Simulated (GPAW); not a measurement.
Crystal: AgI.

```
I Ag
1.0
     0.00000    3.08450    3.08450
     3.08450    0.00000    3.08450
     3.08450    3.08450    0.00000
I Ag
1 1
Direct
  0.50000 0.50000 0.50000
  0.00000 0.00000 0.00000
```

Measurements of this composition are mostly on another form, of space group No. 229.

```yaml
Program: GPAW 26.7.0
Task: single point
Functional: PBE
Potentials_or_basis: GPAW PAW data sets (gpaw-data 1.2.1)
Cutoff: 600 eV
Basis: pw
k_mesh: 8 × 8 × 8
Occupations: fermi-dirac, width 0.05 eV
Spin: no spin polarisation
```

On this cell: pressure 0.0 GPa; largest force zero by symmetry; band gap on the k mesh 0.72 eV, indirect (least direct gap 2.28 eV).

The same run follows on a disturbed copy (atoms moved at random, drawn with an rms of 0.05 Å):

```
I Ag
1.0
     0.00000    3.08450    3.08450
     3.08450    0.00000    3.08450
     3.08450    3.08450    0.00000
I Ag
1 1
Direct
  0.49025 0.50137 0.50431
  0.01585 0.99614 0.99429
```

Problem. What does the disturbed cell give?

Solution. The energy moves by +1.1 meV/atom; pressure 0.1 GPa; largest force 0.049 eV/Å; band gap on the k mesh 0.73 eV, indirect (least direct gap 2.26 eV).

Forces on the atoms (eV/Å):
```
I   -0.025  0.025  0.034
Ag   0.025 -0.025 -0.034
```

Caveats: spin-orbit coupling is left out, which moves the levels of the heavy elements.

A k mesh can miss the band edges.

Timing: of two timed runs behind this (PBE single point; inputs of 2 atoms), the shorter took 27 s of wall time and the longer 2.8 min, on one thread of Arm Neoverse V1 or Intel Xeon Platinum 8259CL (Skylake/Cascade Lake). The hosts were shared, so the times are rough.
